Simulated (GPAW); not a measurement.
Write an ASE script for GPAW 26.7.0 that does the following.

```
Task                : equation of state
Functional          : BLYP
Potentials or basis : PAW data sets generated in the run's folder for this functional
Cutoff              : 600 eV
Basis               : pw
k mesh              : 6 × 6 × 6
Occupations         : fermi-dirac, width 0.05 eV
Spin                : no spin polarisation
Eigensolver         : davidson
Maxiter             : 150
Eos scales          : [0.94, 0.96, 0.98, 1.0, 1.02, 1.04, 1.06]
```

The system is PbSe (Clausthalite).

```xyz
2
Lattice="0.0000 3.0606 3.0606 3.0606 0.0000 3.0606 3.0606 3.0606 0.0000" Properties=species:S:1:pos:R:3 pbc="T T T"
Pb    0.0000    0.0000    0.0000
Se    3.0606    3.0606    3.0606
```

The input as run:

run.py

```python
from ase import Atoms
from ase.eos import EquationOfState
from ase.io import Trajectory
from ase.units import GPa
from gpaw import GPAW, PW, setup_paths

setup_paths.insert(0, '.')

atoms = Atoms(['Pb', 'Se'],
              cell=[[0.0, 3.06065, 3.06065],
                    [3.06065, 0.0, 3.06065],
                    [3.06065, 3.06065, 0.0]],
              scaled_positions=[[0.0, 0.0, 0.0],
                                [0.5, 0.5, 0.5]],
              pbc=True)

traj = Trajectory('eos.traj', 'w')
volumes, energies = [], []
for x in [0.94, 0.96, 0.98, 1.0, 1.02, 1.04, 1.06]:
    a = atoms.copy()
    a.set_cell(atoms.cell * x**(1 / 3), scale_atoms=True)
    calc = GPAW(mode=PW(600),
                xc='BLYP',
                kpts={'size': (6, 6, 6), 'gamma': True},
                occupations={'name': 'fermi-dirac', 'width': 0.05},
                nbands=19,
                convergence={'density': 1e-05, 'energy': 1e-05},
                eigensolver='davidson',
                maxiter=150,
                txt=f'eos-{x:.2f}.txt')
    a.calc = calc
    energies.append(a.get_potential_energy(force_consistent=True))
    volumes.append(a.get_volume())
    p = -a.get_stress()[:3].mean() / GPa
    calc.write(f'eos-{x:.2f}.gpw')
    traj.write(a)
    print(f'{x:.2f} {volumes[-1]:10.4f} A^3 {energies[-1]:14.6f} eV {p:9.3f} GPa', flush=True)

v0, e0, B = EquationOfState(volumes, energies, eos='birchmurnaghan').fit()
print(f'V0 = {v0:.4f} A^3, E0 = {e0:.6f} eV, B0 = {B / GPa:.2f} GPa')
```

Potentials or basis: PAW data sets generated in the run's folder for this functional, pw.

The run is started by

```sh
$ gpaw-setup -f BLYP Pb Se
$ OMP_NUM_THREADS=1 python run.py
```

It gave:

```json
{"Equilibrium volume": "32.03 Å³/atom (rough: see the caveat)", "Bulk modulus": "40 GPa (rough)"}
```

Caveat: the minimum lies near or beyond the end of the volumes run.

Run time: 71 s on 1 thread of Arm Neoverse V1 (shared host), peak memory 0.26 GiB.
